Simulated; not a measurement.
LuN

```
CELL_PARAMETERS angstrom
0.00000 2.38300 2.38300
2.38300 0.00000 2.38300
2.38300 2.38300 0.00000
ATOMIC_POSITIONS crystal
Lu 0.00000 0.00000 0.00000
N 0.50000 0.50000 0.50000
```

Atoms are numbered in the order listed.

The conventional cell has a = 4.766 Å, b = 4.766 Å, c = 4.766 Å, α = 90.00°, β = 90.00°, γ = 90.00°. Lu (atom 1) is surrounded by 6 N at 2.38 Å. Around N (atom 2) lie 6 Lu at 2.38 Å.

The cell is COD entry 9008670, as deposited and not checked against the literature; nothing was relaxed.

Spin–orbit coupling is left out, though it moves levels of the heavy atoms by tenths of an eV or more.

Levels of theory: DFT, PBE, all-electron LAPW, scalar-relativistic; DFT, PBE, PAW with the program's default frozen-core files, scalar-relativistic.

For LAPW: a Γ-centred 9×9×9 k mesh, Fermi–Dirac smearing of 0.03 eV, basis error target 0.25 meV/atom, no spin polarisation. PAW takes a cutoff of 420 eV at this cell. The runs share mesh, smearing and spin set-up. Values come from LAPW unless marked.

```json
{"Pressure at this cell": "-0.42 GPa", "Band gap": "none at this level of theory (metallic, semimetallic, or a small gap that the functional closes)", "Density of states at the Fermi level (0.2 eV bin)": "0.01 states/eV per cell", "Löwdin charges (with 0.04 e of the cell spilling out of the atomic basis, so their sizes and signs hang on that basis)": "Lu1 0.71, N2 -0.67 e", "Bader charges (from the PAW run)": "Lu1 +1.86, N2 -1.86 e", "Volume per atom": "13.53 Å³"}
```

Cost: of two timed runs behind this (inputs of 2 atoms), the shorter needed 10 s of wall time and the longer 16 s, on one thread (processor not recorded). The program was a development build.
